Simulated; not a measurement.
**Calculated Zn-67 NMR of the central transition for KZnPO4**

Cell: a structure deposited in the COD, its atoms then relaxed with PBE in this cell.

Space group Pna2_1 (No. 33); a = 8.7305, b = 9.1651, c = 5.3539 Å.

```
site  Wyckoff  site symmetry       x       y       z
   K       4a              1  0.0040  0.2246  0.0262
  Zn       4a              1  0.3113  0.0898  0.5187
   P       4a              1  0.2100  0.4257  0.5234
 O13       4a              1  0.2785  0.2886  0.3939
 O17       4a              1  0.7193  0.5536  0.2901
 O21       4a              1  0.0352  0.4090  0.5475
 O25       4a              1  0.7462  0.4373  0.8647
```

One atom of each set is listed.

The numbers come from a DFT calculation (PBE, plane waves and PAW, scalar-relativistic, 420 eV cutoff, Γ-centred 3×3×4 k-points, Fermi–Dirac smearing 0.02 eV).

Zn-67 has I = 5/2 and Q = 122.0 mb (Pyykkö 2018); at 9.4 T its Larmor frequency is ν₀ = 25.1 MHz. Only the quadrupole interaction is simulated: positions count from each site's isotropic chemical shift, and shift anisotropy, dipolar and J coupling are left out.

Question: Simulate the second-order pattern (static powder, Gaussian broadening 3 kHz) of site Zn (4 O at 1.95–1.97 Å).

Answer: The calculation gives C_Q = 8.95 MHz and η = 0.29, so ν_Q = 1.34 MHz and the centre of gravity lies at -785 ppm (-19.7 kHz).

offset (kHz), height and a bar:
```
    -90.1          0 
    -85.5          2 
    -81.0         34 ##########
    -76.4         46 ##############
    -71.9         49 ###############
    -67.3         52 ################
    -62.8         56 #################
    -58.2         61 ##################
    -53.7         68 ####################
    -49.1         83 #########################
    -44.6         99 ##############################
    -40.0         75 #######################
    -35.5         66 ####################
    -30.9         61 ##################
    -26.4         57 #################
    -21.8         55 #################
    -17.3         54 ################
    -12.7         53 ################
     -8.2         53 ################
     -3.6         53 ################
      0.9         48 ##############
      5.5         42 #############
     10.0         45 #############
     14.5         49 ###############
     19.1         55 #################
     23.6         68 ####################
     28.2        100 ##############################
     32.7         69 #####################
     37.3         50 ###############
     41.8         33 ##########
     46.4          2 
     50.9          0
```

Cost: the run behind this (28 atoms in its input) took 8.4 min on one thread of Arm Neoverse V2. Command: `dft run input.yaml --threads 1 --pin off --max-ram 3072MiB --backend cpu --events-out ev --progress --plain --runs-dir out`. The host was shared with other jobs. The program was a development build.
